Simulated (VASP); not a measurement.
## HfS2: band structure with PBE

**Measured values to compare with.**

From “Stress-Tuned Optical Transitions in Layered 1T-MX2 (M=Hf, Zr, Sn; X=S, Se) Crystals”, 2022, pmc:9565717, for a bulk crystal of HfS2: band gap 1.96 eV (indirect).

Crystal: HfS2.

```xyz
3
Lattice="3.6397 0.0000 0.0000 -1.8198 3.1520 0.0000 0.0000 0.0000 6.0556" Properties=species:S:1:pos:R:3 pbc="T T T"
Hf    0.0000    0.0000    0.0000
S     0.0000    2.1014    1.4294
S     1.8198    1.0507    4.6262
```

The cell is a database's computed one.

| Quantity | Value |
| --- | --- |
| Program | VASP 6.6.1 |
| Task | band structure |
| Functional | PBE |
| Potentials or basis | VASP PAW PBE potentials, release 64 (Hf_pv, S_h) |
| Cutoff | 900 eV |
| k mesh | 8 × 8 × 5 |
| Occupations | fermi-dirac, width 0.05 eV |
| Spin | no spin polarisation |
| Further INCAR settings | ALGO = Fast; EDIFF = 1e-07; NBANDS = 18 |

| Quantity | Value |
| --- | --- |
| Pressure | 1.4 GPa |
| Largest force | 0.153 eV/Å |
| Band gap on the k mesh | 1.22 eV, indirect (least direct gap 1.93 eV) |
| Band gap along the path | 1.19 eV, indirect (least direct gap 1.99 eV) |

Forces on the atoms (eV/Å):
```
Hf   0.000  0.000  0.000
S    0.000  0.000  0.153
S    0.000  0.000 -0.153
```

Stress tensor (GPa, compression positive):
```
1.06 0.00 0.00
0.00 1.06 0.00
0.00 0.00 1.99
```

Levels at the corners of the path, in eV from the valence-band top:
```
point  band 8  band 9  band 10  band 11  band 12  band 13  band 14  band 15
    Γ   -2.74   -0.07    -0.04    -0.04     2.03     2.03     2.71     5.54
    M   -2.43   -2.38    -1.74    -1.23     1.34     4.07     4.08     6.38
    M   -2.43   -2.38    -1.74    -1.23     1.34     4.07     4.08     6.38
    K   -3.43   -2.02    -2.02    -1.61     2.63     3.75     3.75     5.74
    K   -3.43   -2.02    -2.02    -1.61     2.63     3.75     3.75     5.74
    Γ   -2.74   -0.07    -0.04    -0.04     2.03     2.03     2.71     5.54
    Γ   -2.74   -0.07    -0.04    -0.04     2.03     2.03     2.71     5.54
    A   -2.71   -1.59    -0.13    -0.13     2.00     2.00     2.96     5.90
    A   -2.71   -1.59    -0.13    -0.13     2.00     2.00     2.96     5.90
    L   -2.53   -2.26    -1.05    -0.90     1.19     4.06     4.12     5.87
    L   -2.53   -2.26    -1.05    -0.90     1.19     4.06     4.12     5.87
    H   -3.58   -2.01    -1.75    -1.75     2.79     3.46     3.46     6.24
    H   -3.58   -2.01    -1.75    -1.75     2.79     3.46     3.46     6.24
    A   -2.71   -1.59    -0.13    -0.13     2.00     2.00     2.96     5.90
    L   -2.53   -2.26    -1.05    -0.90     1.19     4.06     4.12     5.87
    M   -2.43   -2.38    -1.74    -1.23     1.34     4.07     4.08     6.38
    K   -3.43   -2.02    -2.02    -1.61     2.63     3.75     3.75     5.74
    H   -3.58   -2.01    -1.75    -1.75     2.79     3.46     3.46     6.24
```

It took 3.4 min on 1 thread of Intel(R) Xeon(R) Platinum 8488C (Sapphire Rapids), on a shared host, peak memory 0.36 GiB.

Against the measured gap of HfS2, 1.96 eV (indirect; quoted in “Stress-Tuned Optical Transitions in Layered 1T-MX2 (M=Hf, Zr, Sn; X=S, Se) Crystals”, 2022, pmc:9565717), the calculated 1.19 eV is off by -0.77 eV. Spin-orbit coupling on Hf is left out. The value is that of PBE, without temperature or zero-point motion. Semilocal functionals fall short of measured gaps as a rule. The cell is a database's relaxed one, not the measured one, which moves gaps too.

Caveat: spin-orbit coupling is left out, which moves the levels of the heavy elements; this functional lacks dispersion, which binds the layers, so the pressure and a relaxed spacing across them are unreliable.
